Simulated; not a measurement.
## Two states of GdCo₅

```
Co Gd
1.0
     4.95729    0.00000    0.00000
    -2.47865    4.29315    0.00000
     0.00000    0.00000    3.98682
Co Gd
5 1
Direct
  0.50000 0.00000 0.50000
  0.50000 0.50000 0.50000
  0.00000 0.50000 0.50000
  0.33330 0.66670 0.00000
  0.66660 0.33330 0.00000
  0.00000 0.00000 0.00000
```

Level: r2SCAN; 500 eV; 6×6×6 Γ-centred mesh; gaussian occupations (width 0.0209 eV); the program, fixed geometry.

State A: Co1 up, Co2 up, Co3 up, Co4 up, Co5 up, Gd6 up (collinear spin). State B: Co1 up, Co2 up, Co3 up, Co4 up, Co5 up, Gd6 down (collinear spin).

Problem. Which state is lower, and how do they differ?

Solution. State B is lower by 62.4 meV an atom at zero smearing.

| state | free energy (meV/atom) | largest moment in a small sphere (μB) | net moment (μB/cell) | gap on mesh (eV) | pressure (GPa) | largest force (eV/Å) |
| --- | --- | --- | --- | --- | --- | --- |
| A | 62.3 | 6.80 | 15.20 | metal | -2.6 | 0.09 |
| B | 0.0 | 7.29 | 0.85 | metal | -2.7 | 0.10 |

Origin: a database entry at a rescaled volume. Caveats: f shells without a U or exact exchange are poorly placed; the state breaks the symmetry of the cell.

Cost: two timed runs behind this (inputs of 6 atoms) took 6.7 min of wall time each, on one thread (processor not recorded). The program was a development build.
